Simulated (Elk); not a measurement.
# Te2Pt: a single-point run

Aim: a sound single-point run of Te2Pt.

The COD entry's cell or inner coordinates are ideal or old and differ from later refinements, so a difference from it is no clean test against experiment.

Computed with Elk 11.2.3 with local patches (DFT, LDA (Perdew-Wang), all-electron APW+lo, Dirac cores, scalar-relativistic bands, unless a step's input says otherwise).

## (1) The structure to begin with

The structure is trigonal, space group P-3m1 (No. 164). Conventional cell: a = 4.010 Å, b = 4.010 Å, c = 5.201 Å, α = 90.00°, β = 90.00°, γ = 120.00°. Te (site symmetry 3m) is surrounded by 3 Pt at 2.66 Å. Pt (site symmetry -3m) is surrounded by 6 Te at 2.66 Å.

Structure file:

```
Te Pt
1.0
     4.01000    0.00000    0.00000
    -2.00500    3.47276    0.00000
     0.00000    0.00000    5.20100
Te Pt
2 1
Cartesian
  0.0000 2.3152 1.3002
  2.0050 1.1576 3.9007
  0.0000 0.0000 0.0000
```

## (2) The calculation

elk.in reads:

```
tasks
  0

xctype
  3

rgkmax
  7.0

gmaxvr
  12.0

lmaxapw
  8

lmaxo
  6

lmaxi
  3

nrmtscf
  1.5

nempty
  5

epspot
  1e-06

epsengy
  1e-05

maxscl
  50

lradstp
  4

swidth
  0.05

sppath
  './'

avec
  7.57780175975 0.00000000000 0.00000000000
  -3.78890087987 6.56256882883 0.00000000000
  0.00000000000 0.00000000000 9.82846557418

atoms
  2
  'Te.in'
  2
  0.333333333000 0.666666667000 0.250000000000   0.000 0.000 0.000
  0.666666667000 0.333333333000 0.750000000000   0.000 0.000 0.000
  'Pt.in'
  1
  0.000000000000 0.000000000000 0.000000000000   0.000 0.000 0.000

ngridk
  7 7 5
```

Elk's species files are used as shipped, but for the radius rmt:

```
Te.in: 0.277350E-06    2.2900    40.9670    600    : rminsp, rmt, rmaxsp, nrmt
Pt.in: 0.226455E-06    2.4700    42.0382    700    : rminsp, rmt, rmaxsp, nrmt
```

Command:

```console
OMP_NUM_THREADS=1 elk
```

stdout:

```text
┌─────────────────────────────────┐
│ Elk code version 11.2.3 started │
└─────────────────────────────────┘

┌──────────────────┐
│ Current task : 0 │
└──────────────────┘

Warning(occupy): not enough empty states for s.c. loop 1

Warning(occupy): not enough empty states for s.c. loop 2

[... this warning comes again in later loops ...]

[...]

[...]

┌──────────────────┐
│ Elk code stopped │
└──────────────────┘
```

INFO.OUT:

```text
┌─────────────────────────┐
│ Elk code version 11.2.3 │
└─────────────────────────┘

All units are atomic (Hartree, Bohr, etc.)

┌─────────────────────────────────────────────────┐
│ Ground-state run starting from atomic densities │
└─────────────────────────────────────────────────┘

Lattice vectors :
   7.577801760       0.000000000       0.000000000
  -3.788900880       6.562568829       0.000000000
   0.000000000       0.000000000       9.828465574

Reciprocal lattice vectors :
  0.8291567273      0.4787138597      -0.000000000
   0.000000000      0.9574277194       0.000000000
   0.000000000      -0.000000000      0.6392844600

Unit cell volume      :    488.7680757
Brillouin zone volume :   0.5075008491

Muffin-tin inner radius fraction :   0.1000000000E-01

Nuclei treated as point charges

Species : 1 (Te)
 parameters loaded from : Te.in
 name : tellurium
 nuclear charge    :   -52.00000000
 electronic charge :    52.00000000
 atomic mass :    232600.5708
 muffin-tin radius :    2.290000000
 number of radial points in muffin-tin :    897
 inner part over the whole radius :   0.9407138781E-02
 number on inner part of muffin-tin    :    641
 approximate nuclear radius :   0.8944870508E-04
 number of mesh points to nuclear radius :    340
 atomic positions (lattice), magnetic fields (Cartesian) :
  1 :   0.33333333 -0.33333333  0.25000000    0.00000000  0.00000000  0.00000000
  2 :  -0.33333333  0.33333333 -0.25000000    0.00000000  0.00000000  0.00000000

Species : 2 (Pt)
 parameters loaded from : Pt.in
 name : platinum
 nuclear charge    :   -78.00000000
 electronic charge :    78.00000000
 atomic mass :    355605.4401
 muffin-tin radius :    2.470000000
 number of radial points in muffin-tin :   1049
 inner part over the whole radius :   0.9773414922E-02
 number on inner part of muffin-tin    :    757
 approximate nuclear radius :   0.1029052813E-03
 number of mesh points to nuclear radius :    413
 atomic positions (lattice), magnetic fields (Cartesian) :
  1 :   0.00000000  0.00000000  0.00000000    0.00000000  0.00000000  0.00000000

Total number of atoms per unit cell :    3
Total muffin-tin volume :    163.7280847
 ratio of muffin-tin to unit cell volume :   0.3349811349

Spin treatment :
 spin-unpolarised

Number of Bravais lattice symmetries :   24
Number of crystal symmetries         :   12
Crystal has inversion symmetry
Real symmetric eigensolver will be used

k-point grid :      7     7     5
k-point offset :    0.000000000       0.000000000       0.000000000
k-point set is reduced with full crystal symmetry group
Total number of k-points :       32

Muffin-tin radius times maximum |G+k| :    7.000000000
 using average radius
Maximum |G+k| for APW functions       :    2.978723404
Maximum (1/2)|G+k|²                   :    4.436396560
Maximum |G| for potential and density :    12.00000000
Constant for pseudocharge density :    7
 order of it for each species :   14  14
 order of it for pair densities of each species (exact exchange by exxq0 0: 14) :    9  11
Radial integration step length :    4

G-vector grid sizes :     30    30    40
Number of G-vectors :    14287

Maximum angular momentum used for
 APW functions            :    8
 outer part of muffin-tin :    6
 inner part of muffin-tin :    3

Total nuclear charge    :   -182.0000000
Total core charge       :    120.0000000
Total valence charge    :    62.00000000
Total excess charge     :    0.000000000
Total electronic charge :    182.0000000

Effective Wigner radius, rₛ :   0.8622786071

Number of empty states         :     15
Total number of valence states :     47
Total number of core states    :    120

Third-order local-orbitals added for an l without core states : T
Total number of local-orbitals :     68

Exchange-correlation functional :      3     0     0
 Perdew-Wang/Ceperley-Alder, Phys. Rev. B 45, 13244 (1992)
 gradient requirement :    0
 local density approximation (LDA)

Smearing type :    3
 Fermi-Dirac
Smearing width :   0.5000000000E-01
Effective electronic temperature (K) :    15788.75124

Mixing type :    3
 Broyden mixing, J. Phys. A: Math. Gen. 17, L317 (1984)

Kohn-Sham potential initialised from atomic data

┌──────────────────────────────┐
│ Self-consistent loop started │
└──────────────────────────────┘

[... loops 1 to 14 left out ...]

┌──────────────────┐
│ Loop number : 15 │
└──────────────────┘

Energies :
 Fermi                       :     0.31797291469764
 sum of occupied eigenvalues :     -19572.739300730
 electron kinetic            :      35452.862270925
 core electron kinetic       :      34289.078056481
 Coulomb                     :     -66783.652196453
 Coulomb potential           :     -54112.621931139
 nuclear-nuclear             :     -2776.0123203590
 electron-nuclear            :     -73957.590005253
 Hartree                     :      9949.9501291598
 Madelung                    :     -39727.341230883
 xc potential                :     -912.97964051660
 exchange                    :     -669.88261845349
 correlation                 :     -18.162540691266
 electron entropic           :    -0.37054933406676
 total energy                :     -32019.205634006

Density of states at Fermi energy :    43.49608386
 (states/Hartree/unit cell)

Estimated indirect band gap :   0.1075187017E-02
 from k-point 14 to k-point 5
Estimated direct band gap   :   0.6275231905E-02
 at k-point 8

Charges :
 core                        :    120.0000000
 valence                     :    62.00000000
 interstitial                :    7.496603373
 muffin-tins (core leakage)
  species : 1 (Te)
   atom 1                    :    49.00402654     (  0.2300404274E-02)
   atom 2                    :    49.00402654     (  0.2300404274E-02)
  species : 2 (Pt)
   atom 1                    :    76.49534355     (  0.8848766071E-03)
 total in muffin-tins        :    174.5033966
 total calculated charge     :    181.9936041
 total charge                :    182.0000000
 error                       :   0.6395852786E-02

┌──────────────────────────────┐
│ Self-consistent loop stopped │
└──────────────────────────────┘

Warning : core states of species 1 leak from the muffin-tin :   0.2300404274E-02

Warning : core states of species 2 leak from the muffin-tin :   0.8848766071E-03

Wrote STATE.OUT
```

It took 21 s on 1 thread of Intel Xeon Platinum 8488C (Sapphire Rapids), shared host; peak memory 0.08 GiB.

## (3) Checking the result

This run ends as converged, with warnings (gndstate, occupy). Its log warns: «: core states of species 1 leak from the muffin-tin :   0.2300404274E-02»

Occupations are smeared over electronvolts, wider than many features of the bands.

As a rule, use a width of about 0.01 to 0.2 eV.

## (4) A check with that setting changed

elk.in, as its differences from that of step 2:

```diff
@@ -34,3 +34,3 @@
 maxscl
-  50
+  120
 
@@ -40,3 +40,3 @@
 swidth
-  0.05
+  0.003
```

The muffin-tin radii in the species files are as before.

Command:

```console
OMP_NUM_THREADS=1 elk
```

From INFO.OUT, the last loop alone:

```text
┌──────────────────┐
│ Loop number : 17 │
└──────────────────┘

Energies :
 Fermi                       :     0.31575503519321
 sum of occupied eigenvalues :     -19572.824611859
 electron kinetic            :      35452.431925773
 core electron kinetic       :      34289.208153148
 Coulomb                     :     -66783.426107508
 Coulomb potential           :     -54112.283519187
 nuclear-nuclear             :     -2776.0123203590
 electron-nuclear            :     -73957.503274023
 Hartree                     :      9950.0894868743
 Madelung                    :     -39727.284347914
 xc potential                :     -912.97301844444
 exchange                    :     -669.87745805050
 correlation                 :     -18.162780670548
 electron entropic           :    -0.10735687093348E-02
 total energy                :     -32019.035494025

Density of states at Fermi energy :    38.71781921
 (states/Hartree/unit cell)

Estimated indirect band gap :   0.2286671554E-02
 from k-point 8 to k-point 14
Estimated direct band gap   :   0.6021537076E-02
 at k-point 8

Charges :
 core                        :    120.0000000
 valence                     :    62.00000000
 interstitial                :    7.485089618
 muffin-tins (core leakage)
  species : 1 (Te)
   atom 1                    :    48.99070588     (  0.2294197770E-02)
   atom 2                    :    48.99070588     (  0.2294197770E-02)
  species : 2 (Pt)
   atom 1                    :    76.53349862     (  0.8839271866E-03)
 total in muffin-tins        :    174.5149104
 total calculated charge     :    181.9936347
 total charge                :    182.0000000
 error                       :   0.6365345136E-02

┌──────────────────────────────┐
│ Self-consistent loop stopped │
└──────────────────────────────┘

Warning : core states of species 1 leak from the muffin-tin :   0.2294197770E-02

Warning : core states of species 2 leak from the muffin-tin :   0.8839271866E-03

Wrote STATE.OUT
```

It took 21 s on 1 thread of Intel Xeon Platinum 8488C (Sapphire Rapids), shared host; peak memory 0.07 GiB.

```tsv
run	ending	energy change	cycles	time
first try	converged	-1.54 eV/atom	15	21 s
second try	converged	0	17	21 s
```

## (5) What came out

| quantity | value |
| --- | --- |
| first try | converged, 15 SCF cycles |
| fault in the input | smearing far too wide |
| second try | converged, 17 SCF cycles |
| total energy | -871282.3342 eV |

In words: Both runs converge, but the first lies -1.54 eV/atom from the second. The second, on usual settings, is the one to trust of the two, though its own convergence isn't tested here.
